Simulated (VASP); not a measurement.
The system is VSe2.

```
V Se
1.0
     3.35500    0.00000    0.00000
    -1.67750    2.90552    0.00000
     0.00000    0.00000    6.13400
V Se
1 2
Cartesian
  0.0000 0.0000 0.0000
  0.0000 1.9370 1.5335
  1.6775 0.9685 4.6005
```

| Item | Value |
| --- | --- |
| Program | VASP 6.6.1 |
| Task | relaxation of cell and atoms |
| Functional | PBEsol |
| Potentials or basis | VASP PAW PBE potentials, release 64 (V_sv, Se) |
| Cutoff | 520 eV |
| k mesh | 12 × 12 × 6 |
| Occupations | gaussian, width 0.02 eV |
| Spin | collinear spin, ferromagnetic start |
| Starting moments | [1.0, 0.0, 0.0] μB |

At the start: pressure -1.6 GPa; volume 19.93 Å³/atom.

Task: How do energy, volume and symmetry change on relaxing?

Result: Over 22 steps the energy falls by 9.6 meV/atom and the volume is 19.12 Å³/atom (-4.1 %); space group P-3m1 (No. 164, to 0.05 Å); moment 0.38 μB per cell.

The path:
| step | energy change (eV) | largest force (eV/Å) | pressure (GPa) | volume (Å³) |
| --- | --- | --- | --- | --- |
| 1 | 0.0000 | 0.1587 | -1.57 | 59.79 |
| 2 | -0.0225 | 0.2352 | 0.35 | 58.11 |
| 3 | -0.0238 | 0.2629 | 1.17 | 57.50 |
| 4 | -0.0236 | 0.2068 | -0.72 | 57.81 |
| 5 | -0.0281 | 0.0266 | 0.22 | 57.66 |
| 6 | -0.0283 | 0.0116 | -0.09 | 57.85 |
| 7 | -0.0283 | 0.0127 | -0.06 | 57.83 |
| 8 | -0.0284 | 0.0189 | -0.03 | 57.79 |
| 9 | -0.0285 | 0.0374 | 0.06 | 57.69 |
| 10 | -0.0285 | 0.0350 | 0.06 | 57.68 |
| 11 | -0.0285 | 0.0282 | 0.01 | 57.66 |
| 12 | -0.0286 | 0.0144 | -0.06 | 57.62 |
| 13 | -0.0286 | 0.0129 | -0.21 | 57.55 |
| 14 | -0.0287 | 0.0023 | -0.16 | 57.58 |
| 15 | -0.0287 | 0.0019 | -0.12 | 57.52 |
| 16 | -0.0287 | 0.0005 | -0.04 | 57.37 |
| 17 | -0.0287 | 0.0006 | -0.01 | 57.35 |
| 18 | -0.0287 | 0.0003 | -0.04 | 57.36 |
| 19 | -0.0287 | 0.0004 | -0.03 | 57.35 |
| 20 | -0.0287 | 0.0007 | -0.02 | 57.35 |
| 21 | -0.0287 | 0.0034 | 0.01 | 57.36 |
| 22 | -0.0287 | 0.0008 | -0.01 | 57.36 |

Final structure:
```
CELL_PARAMETERS angstrom
3.28133 0.00000 0.00000
-1.64067 2.84172 0.00000
0.00000 0.00000 6.15176
ATOMIC_POSITIONS crystal
V 0.00000 0.00000 0.00000
Se 0.33333 0.66667 0.25530
Se 0.66667 0.33333 0.74470
```

Caveat: the PAW data sets were made with another functional, which shifts forces and pressure a little; this functional lacks dispersion, which binds the layers, so the pressure and a relaxed spacing across them are unreliable.

The PBEsol cell relaxation behind this (3 atoms in its input) took 21 min of wall time on one MPI rank of Intel Xeon Platinum 8488C (Sapphire Rapids). Command: `mpirun -np 1 vasp_std > vasp.out`. The host was shared with other jobs, which can slow a run.
